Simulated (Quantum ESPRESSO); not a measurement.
# HoSb (Fm-3m) in Quantum ESPRESSO: reference runs

Reference runs on HoSb: the cell as given.

All numbers are computed with Quantum ESPRESSO 7.5; they aren't measurements. Logs are shortened: lines on timing, memory, paths and dates and some standing lists are left out, and cuts for length are marked.

## (1) The structure

The structure is cubic, space group Fm-3m (No. 225). The conventional cell has a = 6.130 Å, b = 6.130 Å, c = 6.130 Å, α = 90.00°, β = 90.00°, γ = 90.00°. Around Ho (site symmetry m-3m) lie 6 Sb at 3.06 Å. Sb (site symmetry m-3m) has 6 Ho at 3.06 Å as nearest neighbours.

## (2) Single point, PBE, collinear spin, ferromagnetic start

The input, pw.in:

```
&CONTROL
  calculation = 'scf'
  prefix = 'pwscf'
  outdir = './tmp'
  pseudo_dir = './pseudo'
  tprnfor = .true.
  tstress = .true.
  disk_io = 'nowf'
/
&SYSTEM
  ibrav = 0
  nat = 2
  ntyp = 2
  ecutwfc = 55
  ecutrho = 440
  nbnd = 29
  occupations = 'smearing'
  smearing = 'fd'
  degauss = 0.00367493
  nspin = 2
  starting_magnetization(1) = 0.1905
  starting_magnetization(2) = 0
/
&ELECTRONS
  conv_thr = 4d-10
  electron_maxstep = 120
  mixing_beta = 0.3
/
ATOMIC_SPECIES
Ho   164.9303 Ho.paw.z_21.atompaw.wentzcovitch.v1.2.upf
Sb   121.7600 sb_pbe_v1.4.uspp.F.UPF
CELL_PARAMETERS angstrom
   0.0000000000    3.0650000000    3.0650000000
   3.0650000000    0.0000000000    3.0650000000
   3.0650000000    3.0650000000    0.0000000000
ATOMIC_POSITIONS crystal
Ho     0.0000000000    0.0000000000    0.0000000000
Sb     0.5000000000    0.5000000000    0.5000000000
K_POINTS automatic
8 8 8 0 0 0
```

Potentials or basis: SSSP 1.3 efficiency PBE.

Command:

```bash
> OMP_NUM_THREADS=1 mpirun -n 2 pw.x -nk 2 -in pw.in > pw.out
```

pw.out:

```text
This program is part of the open-source Quantum ESPRESSO suite
     for quantum simulation of materials; please cite
         "P. Giannozzi et al., J. Phys.:Condens. Matter 21 395502 (2009);
         "P. Giannozzi et al., J. Phys.:Condens. Matter 29 465901 (2017);
         "P. Giannozzi et al., J. Chem. Phys. 152 154105 (2020);
     in publications or presentations arising from this work. More details at

     file Ho.paw.z_21.atompaw.wentzcovitch.v1.2.upf: wavefunction(s)  6S 0P 5D 0D 4F 0F renormalized
     Message from routine setup:
     using ibrav=0 with symmetry is DISCOURAGED, use correct ibrav instead

     K-points division:     npool     =       2
     Subspace diagonalization in iterative solution of the eigenvalue problem:
     a serial algorithm will be used

     G-vector sticks info
     --------------------
     sticks:   dense  smooth     PW     G-vecs:    dense   smooth      PW
     Sum        2053    1027    301                60495    21547    3479

     Using Slab Decomposition

     bravais-lattice index     =            0
     lattice parameter (alat)  =       8.1911  a.u.
     unit-cell volume          =     388.6136 (a.u.)^3
     number of atoms/cell      =            2
     number of atomic types    =            2
     number of electrons       =        36.00
     number of Kohn-Sham states=           29
     kinetic-energy cutoff     =      55.0000  Ry
     charge density cutoff     =     440.0000  Ry
     scf convergence threshold =      4.0E-10
     mixing beta               =       0.3000
     number of iterations used =            8  plain     mixing
     Exchange-correlation=  SLA  PW   PBX  PBC
                           (   1   4   3   4   0   0   0)

     celldm(1)=   8.191140  celldm(2)=   0.000000  celldm(3)=   0.000000
     celldm(4)=   0.000000  celldm(5)=   0.000000  celldm(6)=   0.000000

     crystal axes: (cart. coord. in units of alat)
               a(1) = (   0.000000   0.707107   0.707107 )
               a(2) = (   0.707107   0.000000   0.707107 )
               a(3) = (   0.707107   0.707107   0.000000 )

     reciprocal axes: (cart. coord. in units 2 pi/alat)
               b(1) = ( -0.707107  0.707107  0.707107 )
               b(2) = (  0.707107 -0.707107  0.707107 )
               b(3) = (  0.707107  0.707107 -0.707107 )

     PseudoPot. # 1 for Ho read from file:
     Ho.paw.z_21.atompaw.wentzcovitch.v1.2.upf
     Pseudo is Projector augmented-wave + core cor, Zval = 21.0
     Generated using ATOMPAW code
     Shape of augmentation charge: BESSEL
     Using radial grid of 1114 points,  8 beta functions with:
                l(1) =   0
[... 168 lines left out ...]
     absolute magnetization    =     0.57 Bohr mag/cell

     iteration #  9     ecut=    55.00 Ry     beta= 0.30
     Davidson diagonalization with overlap
     ethr =  1.00E-02,  avg # of iterations =  3.7

     negative rho (up, down):  5.572E-03 9.014E-03

     total energy              =   -1038.58693148 Ry
     estimated scf accuracy    <      29.14422003 Ry

     total magnetization       =     1.31 Bohr mag/cell
     absolute magnetization    =     1.31 Bohr mag/cell
[... 8 lines left out ...]
     total magnetization       =     1.83 Bohr mag/cell
     absolute magnetization    =     1.83 Bohr mag/cell

[... 53 further cycles ...]
     iteration # 64     ecut=    55.00 Ry     beta= 0.30
     Davidson diagonalization with overlap
     ethr =  6.65E-06,  avg # of iterations =  1.0

     total energy              =   -1014.55948848 Ry
     estimated scf accuracy    <       0.00002612 Ry
[... 84 lines left out ...]
     iteration # 73     ecut=    55.00 Ry     beta= 0.30
     Davidson diagonalization with overlap
     ethr =  1.89E-12,  avg # of iterations =  1.8

     Magnetic moment per site  (integrated on atomic sphere of radius R)
     atom   1 (R=0.292)  charge= 18.9180  magn= -0.0367
     atom   2 (R=0.292)  charge= 13.2861  magn=  0.0178

     End of self-consistent calculation

 ------ SPIN UP ------------

          k = 0.0000 0.0000 0.0000 (  2685 PWs)   bands (ev):

   -35.2729 -16.2031 -16.2031 -16.1709 -16.1709 -16.1709 -10.4373 -10.4373
   -10.4373   1.9304  10.4003  10.4003  10.4003  11.1137  11.1137  11.1137
    11.6531  13.2525  13.2525  13.2525  13.7372  13.7372  13.7372  14.5737
    14.5737  16.0833  18.9972  24.4732  24.4732
[... 178 lines left out ...]
   -35.2689 -16.2081 -16.2032 -16.1690 -16.1688 -16.1658 -10.5195 -10.5015
   -10.4491   3.4320   8.7887   9.7966  10.1430  10.3699  10.3721  10.6690
    11.4272  11.4379  11.4576  11.7285  14.8885  15.1691  16.2048  16.7874
    17.8298  19.1654  20.8891  21.2877  22.4713

          k =-0.7071 0.1768-0.0000 (  2670 PWs)   bands (ev):

   -35.2686 -16.2037 -16.2010 -16.1718 -16.1660 -16.1647 -10.5315 -10.4880
   -10.4748   3.2894   9.3325  10.0350  10.1546  10.3571  10.6094  10.7453
    11.4286  11.4496  11.5236  11.7309  13.3645  15.3124  16.5075  16.7173
    16.9459  18.5020  21.6980  22.4538  23.4936

          k =-0.7071 0.3536 0.0000 (  2656 PWs)   bands (ev):

   -35.2686 -16.2068 -16.2011 -16.1690 -16.1690 -16.1647 -10.5094 -10.5094
   -10.4703   3.4177   9.6126   9.6890   9.6890  10.3760  10.3760  10.5489
    11.4268  11.4268  11.4600  11.7309  15.1165  15.1165  15.3816  16.9492
    17.3681  20.3391  21.2105  21.5227  21.5227

 ------ SPIN DOWN ----------

          k = 0.0000 0.0000 0.0000 (  2685 PWs)   bands (ev):

   -35.2930 -16.1992 -16.1992 -16.1682 -16.1682 -16.1682 -10.4517 -10.4517
   -10.4517   1.9427   9.7596  10.6030  10.6030  10.6030  11.5737  11.5737
    11.5737  13.1645  13.1645  13.1645  13.7122  13.7122  13.7122  14.6135
    14.6135  16.0661  18.9036  24.4516  24.4516
[... 178 lines left out ...]
   -35.2890 -16.2042 -16.1994 -16.1663 -16.1661 -16.1631 -10.5337 -10.5158
   -10.4636   3.4500   8.8015   9.7566   9.8452  10.3641  10.8295  10.8313
    10.8468  11.5210  11.5218  11.6337  14.8774  15.1482  16.2233  16.7455
    17.8532  19.1531  20.8610  21.3137  22.4738

          k =-0.7071 0.1768-0.0000 (  2670 PWs)   bands (ev):

   -35.2888 -16.1998 -16.1972 -16.1691 -16.1633 -16.1620 -10.5458 -10.5023
   -10.4891   3.3092   9.3341   9.8059  10.2551  10.3141  10.8199  10.8942
    10.9258  11.5170  11.5451  11.6973  13.3671  15.3294  16.4692  16.7499
    16.8982  18.5339  21.6832  22.4299  23.4815

          k =-0.7071 0.3536 0.0000 (  2656 PWs)   bands (ev):

   -35.2887 -16.2029 -16.1972 -16.1663 -16.1663 -16.1620 -10.5237 -10.5237
   -10.4846   3.4370   9.6973   9.6973   9.7121   9.8059  10.8239  10.8239
    10.8484  11.5204  11.5204  11.6358  15.0990  15.0990  15.4037  16.9015
    17.4103  20.3281  21.2389  21.5014  21.5014

     the Fermi energy is    11.5379 ev

!    total energy              =   -1014.55950247 Ry
     estimated scf accuracy    <          1.2E-10 Ry
     smearing contrib. (-TS)   =      -0.01141347 Ry
     internal energy E=F+TS    =   -1014.54808900 Ry

     The total energy is F=E-TS. E is the sum of the following terms:
     one-electron contribution =    -293.26503269 Ry
     hartree contribution      =     161.06464077 Ry
     xc contribution           =     -74.48343341 Ry
     ewald contribution        =    -322.86283082 Ry
     one-center paw contrib.   =    -485.00143285 Ry

     total magnetization       =    -0.02 Bohr mag/cell
     absolute magnetization    =     0.37 Bohr mag/cell

     convergence has been achieved in  73 iterations

     Forces acting on atoms (cartesian axes, Ry/au):

     atom    1 type  1   force =     0.00000000    0.00000000   -0.00000000
     atom    2 type  2   force =    -0.00000000   -0.00000000    0.00000000

     Total force =     0.000000     Total SCF correction =     0.000000

     Computing stress (Cartesian axis) and pressure

          total   stress  (Ry/bohr**3)                   (kbar)     P=       29.42
   0.00019998  -0.00000000  -0.00000000           29.42       -0.00       -0.00
  -0.00000000   0.00019998  -0.00000000           -0.00       29.42       -0.00
  -0.00000000  -0.00000000   0.00019998           -0.00       -0.00       29.42

=------------------------------------------------------------------------------=
   JOB DONE.
=------------------------------------------------------------------------------=
```

Run time: 6.8 min. Hardware: 2 MPI ranks of Arm Neoverse V2, shared host; peak memory 0.88 GiB.

What came out:

```yaml
Free_energy: -13803.7852 eV
Pressure: 2.9 GPa
Band_gap_on_the_k_mesh: none (metal or under the smearing width)
Net_moment: -0.02 μB per cell
Absolute_moment: 0.37 μB per cell
Site_moments: Ho -0.04; Sb +0.02 μB
Valence_electrons_inside_the_program's_atomic_spheres: Ho 18.92; Sb 13.29
```

Caveat: the magnetic or orbital state may not be the lowest; spin-orbit coupling is left out, which moves the levels of the heavy elements; the moment fell far below its start of 4 μB, so a state of higher moment may lie lower in energy; without U or exact exchange the f levels are misplaced, which can close gaps and shift moments and volumes. The state reached can hang on the start; a lower one may exist.
